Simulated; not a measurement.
Equation of state of Li₃Pb from a dense series

```yaml
crystal:
  lattice:
    - [0.00000, 3.34350, 3.34350]
    - [3.34350, 0.00000, 3.34350]
    - [3.34350, 3.34350, 0.00000]
  atoms:
    - { symbol: Li, position: [0.50000, 0.50000, 0.50000] }
    - { symbol: Li, position: [0.25000, 0.25000, 0.25000] }
    - { symbol: Li, position: [0.75000, 0.75000, 0.75000] }
    - { symbol: Pb, position: [0.00000, 0.00000, 0.00000] }
```

Atoms are numbered in the order listed.

The conventional cell has a = 6.687 Å, b = 6.687 Å, c = 6.687 Å, α = 90.00°, β = 90.00°, γ = 90.00°. Li (atom 1) has 8 Li at 2.90 Å as nearest neighbours. Li (atom 2) is surrounded by 4 Li at 2.90 Å and 4 Pb at 2.90 Å. Around Pb (atom 4) lie 8 Li at 2.90 Å.

The cell is COD entry 1523128, as deposited and not checked against the literature; nothing was relaxed.

No spin–orbit coupling, which matters for the heavy atoms here.

Level of theory: DFT, PBEsol, all-electron LAPW, scalar-relativistic.

Sampling and basis: a Γ-centred 11×11×11 k mesh, Fermi–Dirac smearing of 0.05 eV, basis error target 1 meV/atom, no spin polarisation.

The cell is scaled evenly. Fractional coordinates are held (clamped ions).

```
V (Å³/atom)  P (GPa)
     17.567     0.91
     18.315    -0.28
     18.502    -0.54
     18.688    -0.79
     18.875    -1.02
     19.062    -1.25
     19.436    -1.66
     19.810    -2.04
```

Task: Fit a third-order Birch–Murnaghan curve to the pressures.

Result: P = (3B0/2)(y^(7/2) − y^(5/2))[1 + (3/4)(B0′ − 4)(y − 1)] with y = (V0/V)^(2/3) fits within 0.01 GPa for V0 = 18.125 Å³/atom, B0 = 27.3 GPa and B0′ = 3.97.

Task: Predict the pressure at the withheld volume, 17.941 Å³/atom.

Result: There y = 1.0068, so the fit gives 0.28 GPa; the run gave 0.29 GPa.

Time and hardware: 9 timed runs behind this (inputs of 4 atoms) took 8.7 to 20 s of wall time each (median 12 s), on one thread of Arm Neoverse V1 or Intel Xeon 6975P-C (Granite Rapids). Launch command: `dft run input.yaml --threads 1 --pin off --max-ram 4096MiB --backend cpu --events-out ev --progress --plain --runs-dir out`. The hosts were shared, so the times are rough. The program was a development build.
